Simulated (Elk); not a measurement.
AgI in Elk: the effect of functional

Crystal: AgI.

```
I Ag
1.0
     0.00000    3.23650    3.23650
     3.23650    0.00000    3.23650
     3.23650    3.23650    0.00000
I Ag
1 1
Direct
  0.75000 0.75000 0.75000
  0.00000 0.00000 0.00000
```

Measurements of this composition are mostly on another form, of space group No. 229.

Alike in all runs:

| Property | Result |
| --- | --- |
| Program | Elk 11.2.3 (patched build) |
| Task | band structure |
| Potentials or basis | APW+lo |
| rgkmax | 8 |
| k mesh | 7 × 7 × 7 |
| Occupations | fermi-dirac, width 0.05 eV |
| Spin | no spin polarisation |

```csv
functional,gap on the mesh (eV)
PBE,1.33
LDA,?
PBEsol,1.19
TB-mBJ,2.85
```

Task: What does the run with functional LDA give?

Result: gap on the mesh 1.05 eV.

Caveats: spin-orbit coupling is left out, which moves the levels of the heavy elements; some core charge leaks from the spheres; this is a model potential without an energy functional, so only levels have meaning (some runs).

Wall time of the runs with 2 atoms in the input: PBEsol band structure, 27 s; LDA band structure, 28 s; PBE band structure, 30 s; TB-mBJ band structure, 2.8 min. They ran on 2 threads of Arm Neoverse V1. This isn't a like-for-like benchmark. The hosts were shared with other jobs, which can slow a run.
